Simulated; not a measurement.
Runs of the program on NbRh. Symmetry: P4/mmm, No. 123, tetragonal system. Conventional cell: a = 2.842 Å, b = 2.842 Å, c = 3.809 Å, α = 90.00°, β = 90.00°, γ = 90.00°. Rh (site symmetry 4/mmm) is surrounded by 8 Nb at 2.77 Å and 4 Rh at 2.84 Å. Nb (site symmetry 4/mmm) is surrounded by 8 Rh at 2.77 Å and 4 Nb at 2.84 Å.

```csv
task,level,spin,cell,cutoff (eV),points for each segment of the path,gap on the mesh (eV),pressure (GPa),relaxed volume (Å³/atom)
band structure,PBEsol,off,as given,420,14,none,-1.0,-
relaxation of cell and atoms,LDA,off,relaxed,420,-,none,0.0,(b)
relaxation of cell and atoms,PBE,off,relaxed,420,-,none,0.0,15.85
relaxation of cell and atoms,BLYP,off,relaxed,420,-,none,0.0,16.55
band structure,PBEsol,"SOC, no magnetisation",as given,420,14,none,-1.0,-
relaxation of cell and atoms,RPBE,off,relaxed,420,-,none,0.0,16.11
relaxation of cell and atoms,r2SCAN,off,relaxed,500,-,none,0.0,(a)
relaxation of cell and atoms,revPBE,off,relaxed,420,-,none,0.0,16.04
```

Alike in all rows: potentials or basis built-in PAW; k mesh 9 × 9 × 7; smearing fermi-dirac 0.05 eV.

Task: Estimate the missing entries.

Result: (a) 15.60; (b) 14.99.

Caveats: the PAW data sets come from PBE, with cores solved anew for the run's functional, which leaves a small shift of forces and pressure (some runs); the plane-wave basis is chosen anew once the cell has moved, so the energies of steps on either side of that aren't comparable (some runs).

A k mesh can miss the band edges, and rows without SOC leave out spin-orbit coupling on Nb, Rh.

A gap of «none» marks a metal or a gap under the smearing width.

Timing: 8 timed runs behind this (inputs of 2 atoms) needed 2.7 to 17 s of wall time each (median 6.5 s), on 2 threads of Arm Neoverse V2. For example: PBEsol band structure, 2.7 s; revPBE cell relaxation, 5.7 s; LDA cell relaxation, 6.4 s; PBE cell relaxation, 6.6 s; PBEsol band structure with spin-orbit coupling, 17 s; r2SCAN cell relaxation, 17 s. The times give a sense of scale, and aren't a controlled comparison. The hosts were shared with other jobs. The program was a development build.
